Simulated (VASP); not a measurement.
## ThN under changes of volume

One of the cells (17.355 Å³/atom); the others are scaled copies at fixed shape and fractional positions:

```xyz
2
Lattice="0.0000 2.5890 2.5890 2.5890 0.0000 2.5890 2.5890 2.5890 0.0000" Properties=species:S:1:pos:R:3 pbc="T T T"
Th    0.0000    0.0000    0.0000
N     2.5890    2.5890    2.5890
```

| Item | Value |
| --- | --- |
| Program | VASP 6.6.1 |
| Functional | PBE |
| Potentials or basis | VASP PAW PBE potentials, release 64 (Th, N) |
| Cutoff | 520 eV |
| k mesh | 9 × 9 × 9 |
| Occupations | fermi-dirac, width 0.05 eV |
| Spin | no spin polarisation |

| volume (Å³/atom) | energy over the lowest point (meV/atom) | pressure (GPa) |
| --- | --- | --- |
| 16.334 | 34.99 | 11.9 |
| 16.674 | 14.53 | 7.4 |
| 17.355 | 0.00 | -0.4 |
| 17.695 | ? | ? |
| 18.035 | 15.16 | -6.6 |

Task: What does the run at 17.695 Å³/atom give?

Result: Energy over the lowest point 4.24 meV/atom; pressure -3.7 GPa.

Worked out: A Birch-Murnaghan fit of order 2 (a polynomial in V^(-2/3)) to the other rows has its minimum at 17.33 Å³/atom with B0 = V·E''(V) = 179 GPa. It gives 4.21 meV/atom at 17.695 Å³/atom, against the run's 4.24, and -dE/dV = -3.6 GPa, against -3.7.

Energies are extrapolated to zero smearing.

Time and hardware: 4 timed runs behind this (PBE equation of state; inputs of 2 atoms) took 19 to 20 s of wall time each, on one MPI rank of Intel Xeon Platinum 8559C (Emerald Rapids). Launch command: `mpirun -np 1 vasp_std > vasp.out`. The hosts were shared, so the times are rough.
